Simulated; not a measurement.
# Al as a strained film

Theory: DFT PBE, scalar-relativistic, plane waves, PAW. Settings: 420 eV cutoff, 18×18×14 k-mesh, Gaussian smearing of 0.10 eV, no spin polarisation.

The relaxed crystal:

```
Al
1.0
     2.02081    2.02081    0.00000
    -2.02081    2.02081    0.00000
     0.00000    0.00000    4.04162
Al
2
Direct
  0.00000 0.00000 0.00000
  0.50000 0.50000 0.50000
```

The a-b plane is strained alike in both directions, as on a substrate, while c and the atoms relax within the symmetry that the strain leaves. Stress is positive in compression; energies are free energies at the smearing used, per atom. In a metal the modulus and the response of c depend on the k mesh and the smearing, and in simple metals such as Al they can be off by tens of per cent.

| strain (%) | c (Å) | σ in plane (GPa) | ΔE (meV/atom) |
| --- | --- | --- | --- |
| -4.5 | 4.2358 | 6.77 | 25.96 |
| -3.0 | 4.2050 | 3.06 | 11.05 |
| -1.5 | 4.0882 | 2.17 | 2.92 |
| +0.0 | 4.0416 | -0.17 | 0.00 |
| +1.5 | 3.9720 | -1.34 | 3.00 |
| +3.0 | 3.8944 | -2.08 | 7.21 |
| +4.5 | 3.8681 | -4.10 | 16.80 |

Q: Get the biaxial modulus twice, from the stresses and from the energies of the innermost pair.

A: From stress: M = −Δσ/Δε = (2.17 − (-1.34)) / 0.030 = 117 GPa. Two in-plane directions each store σε/2, so the energy density is Mε²: M = (mean ΔE)/(V ε²) = 2.96 meV / (16.505 Å³ × 0.015²) × 0.16022 GPa Å³/meV = 128 GPa. The gap between them shows the noise of energies of a few meV and terms beyond second order.

Q: How well does Mε², with M from the stresses, predict the outermost points?

A: 24.5 meV predicted against 26.0 computed at -4.5 %; 24.5 meV predicted against 16.8 computed at +4.5 %. Compression costs more than stretching, the usual sign of bonds that stiffen as they shorten.

Q: How does c respond, and up to what thickness can a film with 1 % or 2 % misfit stay coherent on a thick substrate?

A: c answers with ε_c = −0.96 ε. In an isotropic solid that ratio is 2ν/(1 − ν), so ν = r/(2 + r) = 0.32. A film of thickness h stores Mε²h per area, 11.7 mJ/m² per nm at 1 %. The Matthews–Blakeslee balance for pure edge misfit dislocations, h = b/(8πf(1 + ν)) × (ln(h/b) + 1), with b taken as the in-plane vector a = 2.86 Å, solved by iteration, gives 2.8 nm at f = 1 % and 0.9 nm at 2 %. This is an isotropic estimate in which the moduli cancel; the real Burgers vector, glide system, anisotropy and slow kinetics can shift it by a factor of a few, mostly upward.

Wall-clock times with 2 atoms in the input, where recorded: PBE single point, 6.2 s on one thread of Arm Neoverse V1; PBE cell relaxation (6 runs), 25 to 52 s each on one thread of AMD EPYC 7R43 (Zen 3). Launch command: `dft run input.yaml --threads 1 --pin off --max-ram 2560MiB --backend cpu --events-out ev --progress --plain --runs-dir out`. Each time covers all that its run computed. The hosts were shared, so the times are rough. The program was a development build.
